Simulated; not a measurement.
## CdIn2O4 — In-115 NMR of the central transition

Cell: a Materials Project structure (computed, not necessarily an observed phase), atoms as given.

```yaml
crystal:
  lattice:
    - [-3.24207, 3.33432, 4.66027]
    - [3.24207, -3.33432, 4.66027]
    - [3.24207, 3.33432, -4.66027]
  atoms:
    - { symbol: Cd, position: [0.50000, 0.00000, 0.00000] }
    - { symbol: Cd, position: [0.50000, 0.50000, 0.50000] }
    - { symbol: In, position: [0.88357, 0.13357, 0.75000] }
    - { symbol: In, position: [0.11643, 0.86643, 0.25000] }
    - { symbol: In, position: [0.50000, 0.50000, 0.00000] }
    - { symbol: In, position: [0.00000, 0.50000, 0.50000] }
    - { symbol: O, position: [0.24800, 0.72885, 0.98085] }
    - { symbol: O, position: [0.24800, 0.26715, 0.51915] }
    - { symbol: O, position: [0.72994, 0.73474, 0.99520] }
    - { symbol: O, position: [0.23954, 0.73474, 0.50480] }
    - { symbol: O, position: [0.76046, 0.26526, 0.49520] }
    - { symbol: O, position: [0.27006, 0.26526, 0.00480] }
    - { symbol: O, position: [0.75200, 0.73285, 0.48085] }
    - { symbol: O, position: [0.75200, 0.27115, 0.01915] }
```

Atom numbers follow the list; atoms alike are taken as one site, whose name carries the number of the first.

The numbers come from a DFT calculation (r2SCAN, plane waves and PAW, scalar-relativistic, 500 eV cutoff, Γ-centred 7×7×7 k-points, Fermi–Dirac smearing 0.05 eV).

In-115 has I = 9/2 and Q = 772.0 mb (Pyykkö 2018); at 7.05 T its Larmor frequency is ν₀ = 66.2 MHz (from the bare nuclear moment; shielding lowers the observed one by a per cent or two). Only the quadrupole interaction is simulated: positions count from each site's isotropic chemical shift, and shift anisotropy, dipolar and J coupling are left out.

Task: Simulate the second-order pattern (static powder, Gaussian broadening 3 kHz) of site In3 (4 O at 2.10–2.13 Å).

Result: The calculation gives C_Q = 28.4 MHz and η = 0.44, so ν_Q = 1.18 MHz and the centre of gravity lies at -271 ppm (-18.0 kHz).

(offset (kHz), height): (-87.6, 0), (-81.7, 16), (-75.8, 46), (-69.9, 48), (-64.0, 51), (-58.1, 55), (-52.2, 60), (-46.2, 66), (-40.3, 76), (-34.4, 100), (-28.5, 98), (-22.6, 79), (-16.7, 72), (-10.8, 70), (-4.9, 69), (1.1, 66), (7.0, 58), (12.9, 66), (18.8, 93), (24.7, 92), (30.6, 52), (36.5, 44), (42.4, 15), (48.3, 0)

At this cell the r2SCAN pressure is -6 GPa, so with r2SCAN the cell would shrink if it were relaxed. The entry's cell may itself be off. Without spin–orbit coupling (the program notes it for In) the gradients can shift by some per cent, and by up to a factor of two, as the program warns. With a gap of 0.5 eV on this mesh, the gradients can still move by some per cent as the k-mesh gets denser.

The run took 2.9 min of wall time (2.9 min of CPU time) and 1.5 GiB at its peak, on 1 thread of Arm Neoverse V1 (aarch64; 8 cores open to the job, memory cap 2.5 GiB, no GPU), a shared host with a load of 0.3 a core.
